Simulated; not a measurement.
Runs of the program on VRu. The structure is cubic, space group Pm-3m (No. 221). Conventional cell: a = 2.990 Å, b = 2.990 Å, c = 2.990 Å, α = 90.00°, β = 90.00°, γ = 90.00°. Ru (site symmetry m-3m) is surrounded by 8 V at 2.59 Å. V (site symmetry m-3m) is surrounded by 8 Ru at 2.59 Å.

```csv
spin,fixed moment (μB),pressure (GPa),moment (μB)
"collinear, ferromagnetic start",6.0,52.9,6.00
"collinear, ferromagnetic start",3.8,19.4,3.80
"collinear, ferromagnetic start",4.5,28.5,4.50
"collinear, program default start",0.0,-5.0,0.00
"collinear, ferromagnetic start",0.8,-3.8,0.80
"collinear, ferromagnetic start",1.5,(a),1.50
"collinear, ferromagnetic start",2.2,(b),2.20
"collinear, ferromagnetic start",3.0,10.9,3.00
```

Alike in all rows: task single point; level PBEsol; potentials or basis built-in PAW; cell as given; k mesh 8 × 8 × 8; cutoff (eV) 420; smearing fermi-dirac 0.05 eV.

Task: Fill in the values left out.

Result: (a) -0.6; (b) 3.8.

Caveats: the total moment is fixed, so each spin has its own Fermi level; the PAW data sets come from PBE, with cores solved anew for the run's functional, which leaves a small shift of forces and pressure; the thresholds are loose for stress; the pressure on the cell as given is tens of GPa (some runs).

Run times: 8 timed runs behind this (PBEsol single point; inputs of 2 atoms) took 0.42 to 0.84 s of wall time each (median 0.67 s), on 2 threads of AMD EPYC 9R45 (Zen 5). Launch command: `dft run input.yaml --threads 2 --pin off --max-ram 5632MiB --backend cpu --events-out ev --progress --plain --runs-dir out`. The hosts were shared, so the times are rough. The program was a development build.
